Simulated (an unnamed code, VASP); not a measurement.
# HgSe in VASP and in the unnamed code

INCAR

```
SYSTEM = HgSe
ALGO = Normal
EDIFF = 1E-6
ENCUT = 520
GGA = PE
ISIF = 2
ISMEAR = 0
LASPH = .TRUE.
LCHARG = .FALSE.
LREAL = .FALSE.
LWAVE = .FALSE.
NBANDS = 16
NELM = 60
PREC = Accurate
SIGMA = 0.025
```

File KPOINTS:

```
k-points
0
G
  8 8 8
  0 0 0
```

The input POSCAR:

```
HgSe
1.0
    0.0000000000      3.0390000000      3.0390000000
    3.0390000000      0.0000000000      3.0390000000
    3.0390000000      3.0390000000      0.0000000000
Hg Se
1 1
Direct
    0.0000000000      0.0000000000      0.0000000000
    0.7500000000      0.7500000000      0.7500000000
```

Contents of input.yaml:

```yaml
crystal:
  lattice:
    - [0.0, 3.039, 3.039]
    - [3.039, 0.0, 3.039]
    - [3.039, 3.039, 0.0]
  atoms:
    - { symbol: Hg, position: [0.0, 0.0, 0.0] }
    - { symbol: Se, position: [0.75, 0.75, 0.75] }
hamiltonian:
  xc: pbe
  pseudopotentials: { kind: paw }
kpoints:
  mp_grid: { grid: [8, 8, 8] }
scf:
  occupations: { method: gaussian, width: 0.025 }
output:
  forces: true
  stress: true
  eigenvalues: true
```

Alike in both runs: task single point; functional PBE; k mesh 8 × 8 × 8; occupations gaussian, width 0.025 eV; no spin polarisation.

|  | VASP | unnamed code |
| --- | --- | --- |
| version | VASP 6.6.1 | unnamed code |
| potentials or method | VASP PAW PBE potentials, release 64 (Hg, Se) | unnamed-code PAW |
| plane-wave cutoff (eV) | 520 | 420 |
| valence electrons in the cell | 18 | 36 |

```tsv
	VASP	unnamed code	unnamed code less VASP
gap on the k mesh at the Fermi level (eV)	none	none	-
pressure (GPa)	5.0	4.7	-0.31
```

A gap of «none» marks a metal or a gap that the smearing closes. The two sets of potentials don't hold the same shells in valence.

Spin-orbit coupling is left out, which matters for the levels of Hg.

Time and hardware:

|  | VASP | unnamed code |
| --- | --- | --- |
| wall time | not given | 3.5 s |
| run on | 1 core | 2 threads |
| processor | Intel Xeon 6975P-C (Granite Rapids) | Intel Xeon at 2.5 GHz (Skylake/Cascade Lake) |
| launch command | `mpirun -np 1 vasp_std > vasp.out` | `dft run input.yaml --threads 2 --pin off --max-ram 5632MiB --backend cpu --events-out ev --progress --plain --runs-dir out` |

Each time is that of a single run on a host shared with other jobs, which can slow it. A time includes anything else that the run computed. The unnamed code was a development build.
